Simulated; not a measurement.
# Na4BeAlSi4ClO12: ¹⁷O NMR of the central transition

Cell: a structure deposited in the COD, ions relaxed with PBE at fixed cell.

```cif
data_Na4BeAlSi4ClO12
_symmetry_space_group_name_H-M 'I-4'
_symmetry_Int_Tables_number 82
_cell_length_a 8.6400
_cell_length_b 8.6400
_cell_length_c 8.8730
_cell_angle_alpha 90.000
_cell_angle_beta 90.000
_cell_angle_gamma 90.000
loop_
_atom_site_label
_atom_site_type_symbol
_atom_site_symmetry_multiplicity
_atom_site_Wyckoff_symbol
_atom_site_fract_x
_atom_site_fract_y
_atom_site_fract_z
Na Na 8 g 0.1519 0.1960 0.1795
Be Be 2 c 0.0000 0.5000 0.2500
Al Al 2 d 0.5000 0.0000 0.2500
Si Si 8 g 0.0142 0.2538 0.4958
Cl Cl 2 a 0.0000 0.0000 0.0000
O12 O 8 g 0.1509 0.1327 0.4379
O16 O 8 g 0.3476 0.0412 0.6495
O20 O 8 g 0.4185 0.1470 0.1372
```

One atom of each set is listed; the run and its k-mesh use a cell of 23 atoms with edges of 7.55, 7.55, 7.55 Å.

Level of theory: DFT, PBE, plane waves and PAW, scalar-relativistic, 420 eV cutoff, Γ-centred 4×4×4 k-points, Fermi–Dirac smearing 0.02 eV.

¹⁷O has I = 5/2 and Q = -25.58 mb (Pyykkö 2018); at 11.7 T its Larmor frequency is ν₀ = 67.6 MHz. Only the quadrupole interaction is simulated: positions count from each site's isotropic chemical shift, and J coupling is left out, as are shift anisotropy and dipolar coupling, which fast spinning averages.

Question: Simulate the second-order pattern (fast magic-angle spinning, Gaussian broadening 0.2 kHz) of site O12 (2 Si at 1.66 Å, angle 139°; also 2 Na at 2.36–3.11 Å).

Answer: The calculation gives C_Q = -5.15 MHz and η = 0.28, so ν_Q = 0.773 MHz and the centre of gravity lies at -35.8 ppm (-2.42 kHz).

(offset (kHz), height): (-6.262, 0), (-6.103, 0), (-5.945, 5), (-5.786, 7), (-5.628, 8), (-5.469, 8), (-5.310, 8), (-5.152, 8), (-4.993, 9), (-4.834, 9), (-4.676, 9), (-4.517, 9), (-4.359, 12), (-4.200, 28), (-4.041, 40), (-3.883, 45), (-3.724, 52), (-3.565, 69), (-3.407, 93), (-3.248, 82), (-3.090, 68), (-2.931, 62), (-2.772, 59), (-2.614, 58), (-2.455, 57), (-2.296, 58), (-2.138, 59), (-1.979, 62), (-1.821, 66), (-1.662, 74), (-1.503, 91), (-1.345, 100), (-1.186, 81), (-1.027, 68), (-0.869, 61), (-0.710, 56), (-0.552, 47), (-0.393, 17), (-0.234, 1), (-0.076, 0)

At O12 V_zz runs parallel to the line that joins its two neighbours (within 2°).

Run time: a run of the calculation behind this (23 atoms in its input) took 98 s of wall time on one thread of AMD EPYC 9R14 (Zen 4). The command was `dft run input.yaml --threads 1 --pin off --max-ram 3072MiB --backend cpu --events-out ev --progress --plain --runs-dir out`. The host was shared, and the program was a development build.
